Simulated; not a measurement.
A run of the program is set up as follows.

input.yaml

```yaml
crystal:
  lattice:
    - [3.355, 0.0, 0.0]
    - [-1.6775, 2.9055152297, 0.0]
    - [0.0, 0.0, 6.134]
  atoms:
    - { symbol: Se, position: [0.6666666667, 0.3333333333, 0.75] }
    - { symbol: Se, position: [0.3333333333, 0.6666666667, 0.25] }
    - { symbol: V, position: [0.0, 0.0, 0.0], spin: 2.0 }
hamiltonian:
  xc: pbe
  pseudopotentials: { kind: paw }
magnetization:
  spin_polarized: true
kpoints:
  mp_grid: { grid: [9, 9, 5] }
scf:
  occupations: { method: gaussian, width: 0.014 }
output:
  forces: true
  stress: true
  eigenvalues: true
  write_density: true
  write_potential: true
  elf: true
  volumetric_format: npy
```

Potentials or basis: built-in PAW.

Run with:

```bash
$ dft run input.yaml --threads 2 --pin off --max-ram 5632MiB --backend cpu --events-out ev --progress --plain --runs-dir out
```

**Question.** What does it give for the largest force?

**Answer.** 0.360 eV/Å.

**Question.** What does it give for the net moment?

**Answer.** 0.70 μB per cell.

**Question.** What does it give for the absolute moment?

**Answer.** 0.93 μB per cell.

Forces on the atoms (eV/Å):
```
Se   0.000  0.000 -0.360
Se   0.000  0.000  0.360
V    0.000  0.000  0.000
```

A run of the PBE single point behind this (3 atoms in its input) needed 4.6 s (wall time) on 2 threads of Intel Xeon Platinum 8488C (Sapphire Rapids), with a peak memory of 0.51 GiB. The host was shared, so the time is rough. The program was a development build.
